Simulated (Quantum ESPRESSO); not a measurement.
GaAs:

```
As Ga
1.0
     3.99359    0.00000    0.00000
    -1.99680    3.45855    0.00000
     0.00000    0.00000    6.58611
As Ga
2 2
Direct
  0.66667 0.33333 0.87402
  0.33333 0.66667 0.37402
  0.66667 0.33333 0.49998
  0.33333 0.66667 0.99998
```

Measurements of this composition are mostly on another form, of space group No. 216.

* Program: Quantum ESPRESSO 7.5
* Task: Wannier functions
* Functional: PBE
* Potentials or basis: PseudoDojo 0.4.1 SR PBE standard
* Cutoff: 1143 eV
* Density cutoff: 4572 eV
* k mesh: 8 × 8 × 4
* Occupations: fermi-dirac, width 0.05 eV
* Spin: no spin polarisation
* Mixing beta: 0.5
* Most SCF iterations: 120
* SCF threshold: 8e-10 Ry
* k mesh for the Wannier functions: 5 × 5 × 2

Start: SCDM on the occupied bands; the lowest 10 bands are left out. The reference level is the Fermi level, or the middle of the gap.

Problem. With SCDM on the occupied bands, how many functions result, how localised are they, and how well do they interpolate the bands?

Solution. 18 functions with spreads from 0.32 to 1.98 Å², 18.6 Å² in all; they miss the direct bands by 47 meV (root mean square).

Wannier functions:
```
function  nearest atom  distance (Å)  spread (Å²)  on-site energy from the reference level (eV)
       1          3 Ga          0.01         0.34                                        -14.95
       2          4 Ga          0.02         0.34                                        -14.95
       3          4 Ga          0.01         0.34                                        -14.94
       4          3 Ga          0.02         0.34                                        -14.93
       5          4 Ga          0.01         0.33                                        -15.00
       6          3 Ga          0.00         0.32                                        -15.05
       7          3 Ga          0.01         0.33                                        -14.98
       8          4 Ga          0.01         0.33                                        -15.00
       9          4 Ga          0.01         0.32                                        -15.02
      10          3 Ga          0.01         0.33                                        -15.00
      11          2 As          0.93         1.89                                         -5.77
      12          1 As          0.93         1.89                                         -5.77
      13          2 As          0.93         1.89                                         -5.77
      14          1 As          0.93         1.89                                         -5.77
      15          2 As          0.93         1.89                                         -5.77
      16          1 As          0.93         1.89                                         -5.77
      17          1 As          0.94         1.98                                         -5.68
      18          2 As          0.94         1.98                                         -5.68
```

Parts of the spread (Å²): invariant 16.81, diagonal 0.021, off-diagonal 1.79, total 18.62. Against the direct bands the interpolation misses by 47 meV (root mean square) and 594 meV at most, for states up to 1 eV over the reference level.

Caveat: the Wannier minimisation didn't converge.

Timing: the Quantum ESPRESSO run behind this (4 atoms in its input) took 7.7 min (wall time) on one thread of Arm Neoverse V2. The host was shared, so the time is rough.
